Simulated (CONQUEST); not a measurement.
K2Se:

```xyz
6
Lattice="5.4278 0.0000 0.0000 0.0000 5.4278 0.0000 0.0000 0.0000 7.6760" Properties=species:S:1:pos:R:3 pbc="T T T"
Se    0.0000    0.0000    0.0000
Se    2.7139    2.7139    3.8380
K     0.0000    2.7139    1.9190
K     2.7139    0.0000    5.7570
K     0.0000    2.7139    5.7570
K     2.7139    0.0000    1.9190
```

| Property | Result |
| --- | --- |
| Program | CONQUEST 1.3 |
| Task | single point |
| Functional | PBE |
| Potentials or basis | PseudoDojo NC PBE, DZP, grid cutoff 120 Ha |
| k mesh | 5 × 5 × 4 |
| Occupations | fermi-dirac, width 0.05 eV |
| Spin | no spin polarisation |

On this cell: pressure 0.4 GPa; largest force zero by symmetry; band gap on the k mesh 2.21 eV.

The same run follows on a disturbed copy (atoms moved at random, drawn with an rms of 0.05 Å):

```xyz
6
Lattice="5.4278 0.0000 0.0000 0.0000 5.4278 0.0000 0.0000 0.0000 7.6760" Properties=species:S:1:pos:R:3 pbc="T T T"
Se    0.0238    0.0172    7.6532
Se    2.7377    2.7311    3.8152
K     0.0306    2.7194    1.9221
K     2.7445    0.0055    5.7601
K     2.6986    5.3912    1.9528
K     5.4125    2.6773    5.7908
```

Task: What does the disturbed cell give?

Result: The energy moves by +1.9 meV/atom; pressure 0.5 GPa; largest force 0.137 eV/Å; band gap on the k mesh 2.20 eV.

Forces in eV/Å, atoms in the order of the input:
```
Se  -0.041 -0.096  0.088
Se  -0.041 -0.096  0.088
K   -0.027 -0.009 -0.011
K   -0.027 -0.009 -0.011
K    0.059  0.094 -0.074
K    0.059  0.094 -0.074
```

The forces don't sum to zero, so they hold noise of the program's grid.

Caveats: the box holds several primitive cells, so bands are folded and the points are those of the box's own zone; an odd mesh through Γ misses points on the zone boundary, where band edges often lie; the basis of atomic orbitals isn't converged, which shifts pressures, moduli and gaps.

Time and hardware: of two timed runs behind this (PBE single point), the shorter took 88 s of wall time and the longer 91 s, on one thread of AMD EPYC 9R45 (Zen 5). Launch command: `Conquest`. The hosts were shared with other jobs, which can slow a run.
